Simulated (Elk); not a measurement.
ZrS2: largest V_zz as volume scale varies

All-electron APW+lo DFT of a crystal at fixed atoms, scaled to volume_scale times the given cell; pressure positive in compression, energy less spherical unpolarised free atoms, largest_vzz the field gradient of largest size among the nuclei. The results are calculated, by Elk 11.2.3 patched.

The cell before it is scaled or strained (space group P-3m1, No. 164):
```
cell vectors (Å)
   3.6300     0.0000     0.0000
  -1.8150     3.1437     0.0000
   0.0000     0.0000     5.8500
atoms (fractions of the cell vectors)
Zr  0.00000  0.00000  0.00000
S   0.33333  0.66667  0.24920
S   0.66667  0.33333  0.75080
```

Settings of every row: method all-electron APW+lo; functional PBE; relativity scalar; k mesh 9x9x5; filling fermi-dirac; smearing width 0.0136 eV; radius times cutoff 8; density cutoff 16 1/bohr; wave l max 10; potential l max 7; inner l max 3; radial mesh scale 2; empty states per atom 8; radial step 4; loop limit 120; point nuclei yes; added local orbitals S d.

Atom:
```csv
element,start moment (sign of the seed field),sphere radius (Å)
Zr,0,1.27
S,0,1.0742
S,0,1.0742
```

Limits: a layered crystal: even scaling strains the bonds within the layers, so this curve is stiffer than the crystal under pressure.

```csv
row,volume scale,V (Å³/atom),largest V_zz (1e21 V/m^2)
1,0.94,20.918,-1.83
2,0.96,21.363,-1.696
3,0.98,21.808,?
4,0.99,22.03,-1.508
5,1,22.252,-1.449
6,1.01,22.475,-1.391
7,1.02,22.698,-1.335
8,1.04,23.143,-1.227
9,1.06,23.588,-1.124
```

Question: what largest V_zz should row 3 give?

Worked fit of largest V_zz. Take t = volume scale − 1. The shown rows have t = -0.06, -0.04, -0.01, 0, 0.01, 0.02, 0.04, 0.06. Least squares give largest V_zz = −1.449 + 5.876 × t − 7.8 × t² 1e21 V/m^2; a straight line predicts inner rows, each left out in turn, worse (root mean square 0.0092 against 0.00055 1e21 V/m^2). The rows lie off it by 0.000, 0.001, 0.001, 0.000, 0.000, 0.000, -0.001, 0.001. The withheld row has t = -0.02, so the fit gives −1.449 + 5.876 × (-0.02) − 7.8 × (-0.02)² = -1.570 1e21 V/m^2.

The calculation gave -1.569 1e21 V/m^2. The fit lies 0.001 1e21 V/m^2 (0.14 % of the column's range) below it, one unit of the last digit.

Time and hardware: 9 timed runs behind this (inputs of 3 atoms) took 67 s to 2.7 min of wall time each (median 2.3 min), on one thread of various Arm Neoverse and Intel Xeon processors. Launch command: `OMP_NUM_THREADS=1 elk`. The hosts were shared with other jobs, which can slow a run.
